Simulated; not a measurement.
The system is CuO (Tenorite).

```
Cu O
1.0
     2.34185   -1.71130    0.00000
     2.34185    1.71130    0.00000
    -0.85003    0.00000    5.05787
Cu O
2 2
Direct
  0.50000 0.00000 0.50000
  0.00000 0.50000 0.00000
  0.41840 0.58160 0.75000
  0.58160 0.41840 0.25000
```

```yaml
Program: an electronic-structure code
Task: relaxation of cell and atoms
Functional: PBEsol
Dispersion: D3(BJ)
Potentials_or_basis: built-in PAW
Cutoff: "420 eV (not typed: the program's choice for these potentials)"
k_mesh: 10 × 10 × 5
Occupations: fermi-dirac, width 0.05 eV
Spin: no spin polarisation
```

At the start: volume 10.13 Å³/atom.

Question: How do energy, volume and symmetry change on relaxing?

Answer: It ends after 23 steps and the volume is 10.43 Å³/atom (+2.9 %); space group P4_2/mmc (No. 131, to 0.05 Å).

Step by step:
| step | energy change (eV) | largest force (eV/Å) | volume (Å³) |
| --- | --- | --- | --- |
| 1 | 0.0000 | 0.3622 | 40.54 |
| 2 | -0.0312 | 0.2774 | 40.01 |
| 3 | -0.0594 | 0.0489 | 39.49 |
| 4 | -0.0654 | 0.0324 | 39.82 |
| 5 | -0.0716 | 0.0369 | 40.90 |
| 6 | -0.0734 | 0.0011 | 40.78 |
| 7 | -0.0734 | 0.0003 | 40.79 |
| 8 | -0.0874 | 0.0011 | 40.79 |
| 9 | -0.0945 | 0.0066 | 41.20 |
| 10 | -0.0937 | 0.0081 | 41.59 |
| 11 | -0.0949 | 0.0018 | 41.43 |
| 12 | -0.1036 | 0.0028 | 41.43 |
| 13 | -0.1063 | 0.0026 | 41.59 |
| 14 | -0.1059 | 0.0007 | 41.69 |
| 15 | -0.1063 | 0.0006 | 41.65 |
| 16 | -0.1092 | 0.0003 | 41.65 |
| 17 | -0.1100 | 0.0009 | 41.69 |
| 18 | -0.1099 | 0.0002 | 41.70 |
| 19 | -0.1106 | 0.0002 | 41.70 |
| 20 | -0.1108 | 0.0019 | 41.71 |
| 21 | -0.1109 | 0.0020 | 41.71 |
| 22 | -0.1110 | 0.0018 | 41.72 |
| 23 | -0.1109 | 0.0019 | 41.72 |

Final structure:
```
Cu O
1.0
     2.02589   -2.01855    0.15768
     2.02589    2.01855    0.15768
    -0.39480    0.00000    5.07003
Cu O
2 2
Direct
  0.50000 0.00000 0.50000
  0.00000 0.50000 0.00000
  0.50007 0.49993 0.75000
  0.49993 0.50007 0.25000
```

Caveat: the plane-wave basis is chosen anew once the cell has moved, so the energies of steps on either side of that aren't comparable; the pressure holds a Pulay correction of +0.7 GPa for the finite cutoff; the run has no spin polarisation; the PAW data sets come from PBE, with cores solved anew for the run's functional, which leaves a small shift of forces and pressure.

Cost: the PBEsol+D3(BJ) cell relaxation behind this (4 atoms in its input) took 90 s (wall time) on 2 threads of Arm Neoverse V1, with a peak memory of 0.43 GiB. Launch command: `dft run input.yaml --threads 2 --pin off --max-ram 5120MiB --backend cpu --events-out ev --progress --plain --runs-dir out`. The host was shared, so the time is rough. The program was a development build.
